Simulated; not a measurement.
One structure, 3 elements: BN, AlN, GaN

Plane-wave DFT with scalar-relativistic PAW potentials, cutoff 420 eV, Γ-centred meshes chosen by cell and gap, Gaussian smearing with energies taken to zero width. Every cell was relaxed (cell and atoms) in a run of its own, within the symmetry of its start. Functional: PBE.

All members share space group F-43m and the same sites; only the element on one set of sites changes (B, Al, Ga). Members needn't be the stable form of their composition. Energies over the elements, where given, are against the elements' standard states in the same functional (H₂, N₂, O₂ and halogens uncorrected, Hg as a solid). The first member:

Space group F-43m (No. 216). a = 3.625 Å, b = 3.625 Å, c = 3.625 Å, α = 90.00°, β = 90.00°, γ = 90.00°
```tsv
atom	site	symmetry	x	y	z
B	4a	-43m	0.0000	0.0000	0.0000
N	4c	-43m	0.2500	0.2500	0.2500
```

| compound | V (Å³/atom) | a (Å) | gap on mesh (eV) | energy over elements (eV/atom) |
| --- | --- | --- | --- | --- |
| BN | 5.95 | 3.625 | 4.46 | -1.174 |
| GaN | 11.76 | 4.548 | 1.54 | -0.437 |

Q: Predict the member with Al.

A: V (Å³/atom) 10.67, a (Å) 4.403, gap on mesh (eV) 3.31, energy over elements (eV/atom) -1.347. Interpolating linearly in period between B and Ga would give 8.86 Å³/atom (17.0 % too small) and a gap of 3.00 eV, with -0.806 eV/atom over the elements. Over the whole series the volume grows at each step down the group; the gap narrows; binding against the elements is strongest for Al.

Cost: 7 timed runs behind this took 0.82 to 28 s of wall time each (median 4 s), on 1 to 8 threads of various AMD EPYC, Arm Neoverse and Intel Xeon processors (where recorded). Some hosts were shared, so the times are rough. The program was a development build.
